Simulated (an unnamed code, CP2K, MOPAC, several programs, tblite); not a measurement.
Energy against volume for a 5-atom cell of CsGeBr3 (R3m) from a materials database, at fixed shape and fractional coordinates, computed by several methods (PBE and r2SCAN, where shown, with plane waves in the unnamed code); the cell shown is that of r2SCAN. With free coordinates or axes held, a curve is too stiff, and on another method's shape its minimum isn't the method's own volume. It is trigonal, R3m (No. 160); a = 7.958 Å, c = 10.176 Å in the conventional setting, 37.20 Å³ an atom. Around Cs lie 12 Br at 3.98–4.14 Å; around Ge lie 6 Br at 2.53–3.20 Å; around Br lie 2 Ge at 2.53–3.20 Å and 4 Cs at 3.98–4.14 Å. The values are computed, spin-unpolarised, and not measurements. Energies count from each curve's lowest point; fits are third-order Birch-Murnaghan.

```yaml
crystal:
  lattice:
    - [3.97889, 2.29721, 3.39195]
    - [-3.97889, 2.29721, 3.39195]
    - [0.00000, -4.59442, 3.39195]
  atoms:
    - { symbol: Cs, position: [0.00110, 0.00110, 0.00110] }
    - { symbol: Ge, position: [0.47481, 0.47481, 0.47481] }
    - { symbol: Br, position: [0.03183, 0.50513, 0.50513] }
    - { symbol: Br, position: [0.50513, 0.50513, 0.03183] }
    - { symbol: Br, position: [0.50513, 0.03183, 0.50513] }
```

PBE/DZVP (CP2K), on the shape of the cell shown:
```
V (Å³/atom)  E (meV/atom)
     32.740         82.00
     34.972         30.26
     37.204          5.36
     39.437          0.00
     41.669          8.95
```
V₀ = 39.05 Å³ an atom and B₀ = 19 GPa.

r2SCAN, on the shape of its own relaxed cell:

| V (Å³/atom) | E (meV/atom) |
| --- | --- |
| 34.972 | 10.35 |
| 36.088 | 2.45 |
| 37.204 | 0.00 |
| 38.320 | 2.18 |
| 39.437 | 8.29 |

V₀ = 37.21 Å³ an atom and B₀ = 22 GPa.

light PBE (260 eV, its own mesh), on the shape of the cell shown:
```csv
V (Å³/atom),E (meV/atom)
34.228,72.58
35.716,34.42
37.204,22.15
38.692,10.16
40.181,0.00
41.669,1.60
```
The points scatter about a smooth fit, as a low cutoff and a light mesh can make them, so no fit is quoted.

GFN2-xTB (tblite), on the shape of the cell shown, as a cluster of 60 atoms at the zone centre:
```
V (Å³/atom)  E (meV/atom)
     32.740         28.60
     34.972          7.88
     37.204          0.00
     39.437          5.25
     41.669          9.67
```
The points scatter about a smooth fit, so no fit is quoted.

PM7 (MOPAC), on the shape of the cell shown, as a cluster of 60 atoms at the zone centre:
```csv
V (Å³/atom),E (meV/atom)
32.740,0.00
34.972,42.00
37.204,105.82
39.437,182.70
41.669,269.03
```
The lowest point is an end point, so the minimum isn't bracketed.

Wall time of the runs, where recorded: PBE single point in the unnamed code (6 runs, 5 atoms), 0.59 to 1.1 s each on 2 threads; r2SCAN single point in the unnamed code (5 runs, 5 atoms), 7.6 to 7.9 s each on 2 threads. They ran on Arm Neoverse V2. The times give a sense of scale, and aren't a controlled comparison. The hosts were shared with other jobs. The unnamed code was a development build.
